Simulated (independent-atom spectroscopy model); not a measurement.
# Neutron scattering length density of KNdTe₂

Material: KNdTe₂, density 4.925 g/cm³ (from a cell in the Crystallography Open Database). Computed from tabulated neutron scattering lengths and cross sections; absorption goes as the wavelength, and magnetic scattering is left out.

Wavelength 10 Å.

* Scattering length density: 1.54 × 10⁻⁶ Å⁻²
* Critical q: 0.00879 Å⁻¹
* Absorption coefficient: 2.33 cm⁻¹
* Incoherent coefficient: 0.0653 cm⁻¹
* N × coherent cross section (no crystal structure): 0.119 cm⁻¹
* 1/e length, absorption and incoherent: 4.17 mm
* X-ray scattering length density at Cu Kα (rₑNΣf₁, Henke): 34.3 × 10⁻⁶ Å⁻²
